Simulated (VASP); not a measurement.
A run of VASP 6.6.1:

INCAR

```
PREC = Accurate
ENCUT = 520
EDIFF = 1E-7
ISMEAR = -1
SIGMA = 0.05
LREAL = False
LASPH = True
NELM = 60
ALGO = Normal
ISIF = 2
LWAVE = False
LCHARG = False
GGA = PE
NBANDS = 53
```

File KPOINTS:

```
Automatic mesh
0
Gamma
  7 5 5
```

Contents of POSCAR:

```
InPd3
1.0
    3.8725088700     -0.0982230400      0.0323511900
   -0.0668208900      4.6556995600      4.0652653400
    0.1296252000     -4.2144917100      3.6107232600
In Pd
2 6
Direct
    0.9995637900      0.0004248200      0.0005285600
    0.0018236000      0.4988705300      0.4997611100
    0.4979067400      0.2498534600      0.7526188000
    0.4971538400      0.7498031700      0.2483106700
    0.5028152900      0.2523582200      0.2496626800
    0.4979957800      0.7472905100      0.7497583400
    0.0040729800      0.5009974400      0.9993864400
    0.9986679800      0.0004018700      0.4999734000
```

Potentials or basis: VASP PAW PBE potentials, release 64 (In_d, Pd).

Command:

```console
$ cat potpaw_PBE.64/In_d/POTCAR potpaw_PBE.64/Pd/POTCAR > POTCAR
$ mpirun -np 1 vasp_std > vasp.out
```

Hardware: 1 thread of AMD EPYC 7R13 Processor (Zen 3) (shared host).

Question: How long does it take, and how much memory?

Answer: It took 10 min on 1 thread of AMD EPYC 7R13 Processor (Zen 3), with other jobs on the host, peak memory 0.52 GiB. Counts: scf iterations 17, k points 88.
